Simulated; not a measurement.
RbAu:

```
Au Rb
1.0
     4.09800    0.00000    0.00000
     0.00000    4.09800    0.00000
     0.00000    0.00000    4.09800
Au Rb
1 1
Direct
  0.00000 0.00000 0.00000
  0.50000 0.50000 0.50000
```

Base run:

| Item | Value |
| --- | --- |
| Program | unnamed code |
| Functional | LDA |
| Potentials or basis | built-in PAW |
| Cutoff | 420 eV |
| Density cutoff | 1680 eV |
| k mesh | 6 × 6 × 6 |
| Occupations | fixed |
| Spin | no spin polarisation |

Its results: band gap on the k mesh 0.14 eV, indirect (least direct gap 1.60 eV); pressure -2.2 GPa.

Problem. The run is repeated on the same cell with these changes: functional from LDA to r2SCAN; cutoff from 420 eV to 500 eV; density cutoff from 1680 eV to 2000 eV; level from lda to r2scan. What comes out?

Solution. Band gap on the k mesh 0.53 eV, indirect (least direct gap 1.92 eV); pressure 0.0 GPa.

Caveats: spin-orbit coupling is left out, which moves the levels of the heavy elements; the PAW data sets come from PBE, with cores solved anew for the run's functional, which leaves a small shift of forces and pressure.

Not every run made on this cell is shown here.

Wall times with 2 atoms in the input: LDA band structure, 0.8 s; r2SCAN band structure, 1.8 s. They ran on 2 threads of AMD EPYC 7R13 (Zen 3). Each time covers all that its run computed. The hosts were shared, and the program was a development build.
